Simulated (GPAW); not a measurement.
The system is PbI2.

```xyz
3
Lattice="4.5550 0.0000 0.0000 -2.2775 3.9447 0.0000 0.0000 0.0000 6.9770" Properties=species:S:1:pos:R:3 pbc="T T T"
Pb    0.0000    0.0000    0.0000
I     2.2775    1.3149    5.1281
I     0.0000    2.6298    1.8489
```

Base run:

| Quantity | Value |
| --- | --- |
| Program | GPAW 26.7.0 |
| Functional | PBE |
| Potentials or basis | GPAW PAW data sets (gpaw-data 1.2.1) |
| Cutoff | 600 eV |
| Basis | pw |
| k mesh | 7 × 7 × 4 |
| Occupations | fermi-dirac, width 0.05 eV |
| Spin | no spin polarisation |

Its results: band gap on the k mesh 2.20 eV, direct; pressure 1.8 GPa; largest force 0.167 eV/Å.

Q: The run is repeated on the same cell with these changes: k mesh from 7 × 7 × 4 to 6 × 6 × 3. What comes out?

A: Band gap on the k mesh 2.35 eV, indirect (least direct gap 2.38 eV); pressure 1.8 GPa; largest force 0.167 eV/Å.

Caveats: spin-orbit coupling is left out, which as a rule narrows the gap of such compounds by several tenths of an eV; this functional lacks dispersion, which binds the layers, so the pressure and a relaxed spacing across them are unreliable; an odd mesh through Γ misses points on the zone boundary, where band edges often lie (some runs); the mesh misses the band edges, which the band path finds closer together (some runs).

Wall-clock times with 3 atoms in the input: PBE single point, 47 s; PBE band structure, 3.1 min. They ran on one thread of Arm Neoverse V2. Each time covers all that its run computed. The hosts were shared with other jobs.
